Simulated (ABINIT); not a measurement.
Input of an ABINIT 10.8.3 (patched build) run:

Contents of run.abi:

```
ndtset 7
getwfk -1
scalecart1 3*0.9795861087
scalecart2 3*0.9864848297
scalecart3 3*0.9932883884
scalecart4 3*1.0000000000
scalecart5 3*1.0066227096
scalecart6 3*1.0131594038
scalecart7 3*1.0196128224

pp_dirpath "./"
pseudos "Ru.GGA_PBE-JTH.xml, Sc.GGA_PBE-JTH.xml, C.GGA_PBE-JTH.xml"

acell 4.06130662 4.06130662 4.06130662 Angstrom
rprim
     1.0000000000     0.0000000000     0.0000000000
     0.0000000000     1.0000000000     0.0000000000
     0.0000000000     0.0000000000     1.0000000000
ntypat 3
znucl 44 21 6
natom 5
typat 1 1 1 2 3
xred
     0.5000000000     0.5000000000     0.0000000000
     0.5000000000     0.0000000000     0.5000000000
     0.0000000000     0.5000000000     0.5000000000
     0.0000000000     0.0000000000     0.0000000000
     0.5000000000     0.5000000000     0.5000000000

ecut 19.0
pawecutdg 38.0

kptopt 1
ngkpt 7 7 7
nshiftk 1
shiftk 0.0 0.0 0.0

ixc 11

nband 38
occopt 3
tsmear 0.00183747

nstep 100
tolvrs 1.0e-9

iomode 3
prtwf 1
prtden 0
prteig 0
prtebands 0
enunit 2
```

Potentials or basis: JTH PAW PBE v2.0.

Run with:

```sh
$ abinit run.abi > log 2>&1
```

Question: Predict the equilibrium volume.

Answer: 13.52 Å³/atom.

Question: What does it give for the pressure derivative of the bulk modulus?

Answer: 4.6.

Question: What does it give for the bulk modulus?

Answer: 237 GPa.

Energy against volume, from the lowest point:
```
volume (Å³/atom)  energy (meV/atom)
          12.594              52.61
          12.862              25.09
          13.130               7.93
          13.398               0.00
          13.666               0.36
          13.934               8.10
          14.201              22.48
```

Caveat: pressures at fixed basis lie under the slope of the energies.

Cost: the PBE equation of state behind this (5 atoms in its input) took 7.1 min on one thread of Arm Neoverse V1. The host was shared, so the time is rough.
